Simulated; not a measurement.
**Choice of functional: LaBi**

```
La Bi
1.0
     0.00000    3.28250    3.28250
     3.28250    0.00000    3.28250
     3.28250    3.28250    0.00000
La Bi
1 1
Direct
  0.00000 0.00000 0.00000
  0.50000 0.50000 0.50000
```

Atom numbers follow the list: La1, Bi2.

The cell is COD entry 9008657, as deposited and not checked against the literature; nothing was relaxed. It differs from other determinations.

Spin–orbit coupling is left out, though it moves levels of the heavy atoms by tenths of an eV or more.

One fixed cell is solved with several functionals by full-potential LAPW, scalar-relativistically. A positive pressure means that the functional wants a larger cell.

The runs use a Γ-centred 10×10×10 k mesh, Fermi–Dirac smearing of 0.03 eV, basis error target 0.25 meV/atom, no spin polarisation.

```tsv
setting	P (GPa)	lowest level at Γ above −25 eV, from the valence-band top or, without a gap, the Fermi level (eV)
PBE	2.28	-21.71
LDA	?	-21.61
PBEsol	-0.16	-21.67
r²SCAN	?	-22.31
```

Q: Give the missing entry: row "r²SCAN", column "P (GPa)".

A: 2.46.

Q: What belongs in the row "LDA", column "P (GPa)"?

A: -1.51.

Run times: 4 timed runs behind this (inputs of 2 atoms) needed 25 to 52 s of wall time each, on one thread of Arm Neoverse V1 (where recorded). Launch command of the longest: `dft run input.yaml --threads 1 --pin off --max-ram 2048MiB --backend cpu --events-out ev --progress --plain --runs-dir out`. Some hosts were shared with other jobs. The program was a development build.
